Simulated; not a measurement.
A plane-wave DFT run (scalar-relativistic PAW potentials unless the input names others): input and command.

```yaml
crystal:
  lattice:
    - [2.5043488457, 0.0, 0.0]
    - [-1.2521744229, 2.1688297203, 0.0]
    - [0.0, 0.0, 6.808522804]
  atoms:
    - { symbol: B, position: [0.3333333333, 0.6666666667, 0.25] }
    - { symbol: B, position: [0.6666666667, 0.3333333333, 0.75] }
    - { symbol: "N", position: [0.3333333333, 0.6666666667, 0.75] }
    - { symbol: "N", position: [0.6666666667, 0.3333333333, 0.25] }
basis:
  ecutwfc: 420
kpoints:
  mp_grid: { grid: [12, 11, 5] }
hamiltonian:
  xc: pbesol
scf:
  occupations: { method: gaussian, width: 0.05 }
  max_iter: 60
output:
  forces: true
  eigenvalues: true
  stress: true
```

```bash
dft run input.yaml --threads 1 --pin off --max-ram 2560MiB --backend cpu --events-out ev --progress --plain --runs-dir out
```

Abridged log:
```
Warning: crystal.symmetry: narrowed to the stabiliser of the k-point mesh — unitary ops 24 → 4; excluded 20 operations that carry a point of the 12×11×5 mesh (shift [0, 0, 0]) off the mesh (the run samples exactly the mesh kpoints.mp_grid names, as under crystal.symmetry.detect: false, and its converged state has the mesh's symmetry, not the crystal's; ε∞, the Born charges and the force constants of a linear response (`dielectric:` by the response, `phonons.method: dfpt`) are averaged over those of the crystal's operations that the state keeps within a tolerance, where `mesh_tensors`, `unavera ...
Basis set: ecut = 420 eV, 713 PW (Γ), exchange–correlation on 36×36×96 points (8 copies of the dense FFT grid, shifted against one another)
Bands: 12, of which v1, the nominal top of the filled ones, is band 8 counted from 1 (7 counted from 0)
Symmetry: 4 space group operations
k-points: 201 of 660
SCF iter   1: F=—  HF=-1067.563730 eV  |F-HF|=—  |Δ(HF+E_count)|=         —  Δρ=8.64e-3  dr2=2.47e-2  ethr=1.77e-3  ⟨swp⟩=6.6  Hψ=15000  notcnv=0
SCF iter   2: F=—  HF=-1067.557737 eV  |F-HF|=—  |Δ(HF+E_count)|=   5.99e-3  Δρ=3.07e-3  dr2=2.42e-3  ethr=1.54e-4  ⟨swp⟩=2.5  Hψ=6162  notcnv=0
SCF iter   3: F=—  HF=-1067.557163 eV  |F-HF|=—  |Δ(HF+E_count)|=   5.75e-4  Δρ=8.51e-4  dr2=1.59e-4  ethr=1.51e-5  ⟨swp⟩=2.3  Hψ=4011  notcnv=0
SCF iter   4: F=—  HF=-1067.557244 eV  |F-HF|=—  |Δ(HF+E_count)|=   8.09e-5  Δρ=1.33e-4  dr2=2.68e-6  ethr=9.93e-7  ⟨swp⟩=2.7  Hψ=4049  notcnv=0
SCF iter   5: F=—  HF=-1067.557280 eV  |F-HF|=—  |Δ(HF+E_count)|=   3.68e-5  Δρ=1.45e-5  dr2=3.22e-8  ethr=1.68e-8  ⟨swp⟩=2.4  Hψ=3811  notcnv=0
SCF iter   6: F=-1067.557280 eV  HF=-1067.557280 eV  |F-HF|=6.27e-10  |Δ(HF+E_count)|=   6.89e-8  Δρ=1.10e-6  dr2=2.87e-10  ethr=2.01e-10  ⟨swp⟩=2.5  Hψ=9540  notcnv=0
SCF 1 converged in 6 iterations: F = -1067.557280 eV  dr2 = 2.87e-10
SCF converged after 6 iterations
Free energy (F): -1067.557280 eV
Harris-Foulkes:  -1067.557280 eV  (|F-HF|=6.27e-10)
Internal energy: -1067.557280 eV  (E = F + TS)
E sigma→0 (E₀):  -1067.557280 eV
Fermi energy:    6.517984 eV
--- Forces (eV/Å), atoms counted from 1 ---
  atom   1  B      0.00002922    -0.00002326     0.00000000
  atom   2  B     -0.00002922     0.00002326     0.00000000
  atom   3  N      0.00002685    -0.00002461     0.00000000
  atom   4  N     -0.00002685     0.00002461     0.00000000
--- Stress (GPa, compression-positive) ---
        0.037326      -0.000549       0.000000
       -0.000549       0.038205       0.000000
        0.000000       0.000000       0.419153
  P = ⅓ Tr σ = 0.1649 GPa (1.649 kbar)
```

One setting here is unusual or wrong in general: a mesh that breaks the symmetry (kpoints.mp_grid.grid: [12, 12, 4] → [12, 11, 5]). For this cell it did little harm to the result: the run converged in 6 SCF iterations (reference: 6) with an energy at zero smearing 0.01 meV/atom above the reference's, pressure 0.16 GPa, largest force 0.000 eV/Å, gap on the mesh 4.20 eV. The program drops the symmetry operations that the mesh breaks, which leaves more k-points to solve, 201 here. A reference run from the same start on usual settings converged with pressure 0.17 GPa, largest force 0.000 eV/Å, gap on the mesh 4.22 eV.

It took 4.4 s on 1 thread of AMD EPYC 7R43 64-Core Processor (Zen 3), on a shared host, peak memory 0.37 GiB.